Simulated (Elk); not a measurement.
## CsBr (Pm-3m): what TB-mBJ changes

```yaml
crystal:
  lattice:
    - [4.28600, 0.00000, 0.00000]
    - [0.00000, 4.28600, 0.00000]
    - [0.00000, 0.00000, 4.28600]
  atoms:
    - { symbol: Cs, position: [0.00000, 0.00000, 0.00000] }
    - { symbol: Br, position: [0.50000, 0.50000, 0.50000] }
```

Computed, not measured; unless marked otherwise by PBEsol, all-electron APW+lo in Elk 11.2.3 with local patches, scalar-relativistic. k mesh 6×6×6, Fermi-Dirac smearing of 0.027 eV, RKmax 7.5. Cell and positions are as listed in the database, not relaxed.

**Question.** The PBEsol gap on a 12×12×12 mesh is 4.352 eV. What does the TB-mBJ potential give (12×12×12 mesh)?

**Answer.** 6.113 eV with c = 1.302; the least direct gap is 6.113 eV.

**Question.** How do the optical peaks compare (independent particles; heights depend on the line widths given, and the highest peak can be another feature in each run)?

**Answer.** PBEsol:

```json
{"Window top": "25 eV", "Line width": "0.1088 eV", "Further gaussian width": "0.3 eV", "Highest loss peak energy x": "21.8 eV", "Highest loss peak height x": "2.889", "Highest eps2 peak energy x": "6.438 eV", "Highest eps2 peak height x": "4.787", "Refractive index at 1 eV, x-polarised": "1.868", "Refractive index at 2 eV, x-polarised": "1.902"}
```

TB-mBJ:

```json
{"Window top": "25 eV", "Line width": "0.1361 eV", "Further gaussian width": "0.3 eV", "Highest loss peak energy x": "22.16 eV", "Highest loss peak height x": "3.027", "Highest eps2 peak energy x": "7.807 eV", "Highest eps2 peak height x": "4.19", "Refractive index at 1 eV, x-polarised": "1.708", "Refractive index at 2 eV, x-polarised": "1.725"}
```

**Question.** How do the band masses compare? Directions are Cartesian, branches that no parabola fits are left out, and branches are counted from each run's own edge, so equal numbers needn't be the same band.

**Answer.** PBEsol:

```
Band gap : 4.352 eV
```

```tsv
side	k a (r.l.u.)	k b (r.l.u.)	k c (r.l.u.)	direction	number	level from edge (eV)	band mass (mₑ)
valence	0	0	0	100	3	0	-0.435
valence	0	0	0	100	2	0	-4.1
valence	0	0	0	100	1	0	-4.1
conduction	0	0	0	100	1	0	0.299
valence	0	0	0	110	2	0	-1.85
valence	0	0	0	110	1	0	-4.12
conduction	0	0	0	110	1	0	0.299
conduction	0	0	0	111	1	0	0.299
```

TB-mBJ:

```
Band gap : 6.113 eV
```

| side | k a (r.l.u.) | k b (r.l.u.) | k c (r.l.u.) | direction | number | level from edge (eV) | band mass (mₑ) |
| --- | --- | --- | --- | --- | --- | --- | --- |
| valence | 0 | 0 | 0 | 100 | 3 | 0 | -0.644 |
| valence | 0 | 0 | 0 | 100 | 2 | 0 | -5.03 |
| valence | 0 | 0 | 0 | 100 | 1 | 0 | -5.03 |
| conduction | 0 | 0 | 0 | 100 | 1 | 0 | 1.32 |
| conduction | 0 | 0 | 0 | 100 | 2 | 0 | 0.395 |
| valence | 0 | 0 | 0 | 110 | 2 | 0 | -2.44 |
| valence | 0 | 0 | 0 | 110 | 1 | 0 | -5.04 |
| conduction | 0 | 0 | 0 | 110 | 1 | 0 | 0.83 |
| conduction | 0 | 0 | 0 | 110 | 2 | 0 | 0.478 |
| conduction | 0 | 0 | 0 | 111 | 1 | 0 | 0.607 |
| conduction | 0 | 0 | 0 | 111 | 2 | 0 | 0.607 |

**Question.** On TB-mBJ bands, with local fields and a 8×8×8 mesh, what does TDDFT give with the bootstrap kernel?

**Answer.** 

```json
{
  "Window top": "25 eV",
  "Line width": "0.1361 eV",
  "Further gaussian width": "0.3 eV",
  "Highest loss peak energy x": "22.92 eV",
  "Highest loss peak height x": "1.651",
  "Highest eps2 peak energy x": "7.366 eV",
  "Highest eps2 peak height x": "5.22",
  "Refractive index at 1 eV, x-polarised": "1.669",
  "Refractive index at 2 eV, x-polarised": "1.689"
}
```

**Question.** How do the TB-mBJ gap and conduction levels move with ln V (eV, read on the k mesh of the ground-state run, against the valence maximum; volume scaled by ±2 % with shape and fractional positions held)?

**Answer.** 

- Gap slope: 2.01 eV
- TB-mBJ c slope: 0.04259

```csv
name,level slope (eV)
Gamma,2.01
X,0.62
M,0.53
R,-3.95
```

**Question.** And with spin-orbit coupling (8×8×8 mesh, c = 1.301)?

**Answer.** The gap on the mesh becomes 5.941 eV (second variation, which gives heavy p splittings somewhat low).

Caveats: no spin-orbit coupling on heavy atoms; an audit marked the listed cell as up to 0.3 per cent off later refinements; TB-mBJ has no energy functional, levels alone carry meaning; semilocal gaps are low, and what follows the gap (onsets, screening, light masses) shifts with it; this read-out of Elk was held against a second program or published values on a few crystals only; spectra summed at the mesh points alone; TB-mBJ tends to narrow bands, so its masses often come out heavy; local fields cut at few waves; the program warns of few empty states or of its linearisation energies.

Cost: 10 timed runs behind this (inputs of 2 atoms) took 6.9 s to 11 min of wall time each (median 17 s), on one thread of Arm Neoverse V2. Launch command: `OMP_NUM_THREADS=1 elk`. The hosts were shared with other jobs, which can slow a run.
